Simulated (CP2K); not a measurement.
Runs of CP2K 2026.2 on PtRh. It takes space group R-3m (No. 166, trigonal). Conventional cell: a = 2.741 Å, b = 2.741 Å, c = 13.429 Å, α = 90.00°, β = 90.00°, γ = 120.00°. Pt (site symmetry -3m) has 6 Pt at 2.74 Å and 6 Rh at 2.74 Å as nearest neighbours. Around Rh (site symmetry -3m) lie 6 Rh at 2.74 Å and 6 Pt at 2.74 Å. The cell comes from a database or a generator and needn't be the stable form of this composition.

| potentials or basis | ADDED_MOS | gap on the mesh (eV) | pressure (GPa) |
| --- | --- | --- | --- |
| GTH_POTENTIALS Pt GTH-PBE-q18, Rh GTH-PBE-q9; TZVP-MOLOPT-SR-GTH basis | [16] | none | 8.5 |
| POTENTIAL_UZH Pt GTH-PBE-q18, Rh GTH-PBE-q17; ccGRB-D basis | [16] | none | 11.2 |
| POTENTIAL_UZH Pt GTH-PBE-q18, Rh GTH-PBE-q17; TZV2P-MOLOPT-PBE-GTH basis | [16] | none | 6.4 |
| GTH_POTENTIALS Pt GTH-PBE-q18, Rh GTH-PBE-q17; SZV-MOLOPT-SR-GTH basis | [2] | none | 33.9 |
| GTH_POTENTIALS Pt GTH-PBE-q18, Rh GTH-PBE-q17; DZVP-MOLOPT-SR-GTH basis | [16] | none | (a) |

Alike in all rows: task atomic charges; level PBE; no spin polarisation; cell as given; k mesh 11 × 11 × 11; smearing fermi-dirac 0.05 eV.

Estimate the missing entries.

(a) 6.8.

Caveats: the basis of atomic orbitals isn't converged, which shifts pressures, moduli and gaps; a minimal basis gives rough bond lengths, pressures and levels (some runs); the pressure on the cell as given is tens of GPa (some runs).

A k mesh can miss the band edges, and the runs leave out spin-orbit coupling on Pt, Rh.

A gap of «none» marks a metal or a gap under the smearing width.

The runs don't all hold the same shells in valence.

Time and hardware: 5 timed runs behind this (inputs of 2 atoms) needed 54 s to 6.2 min of wall time each (median 3.1 min), on one thread of Arm Neoverse V1. Launch command: `OMP_NUM_THREADS=1 cp2k.psmp -i ptrh_charges.inp -o ptrh_charges.out`. The hosts were shared with other jobs, which can slow a run.
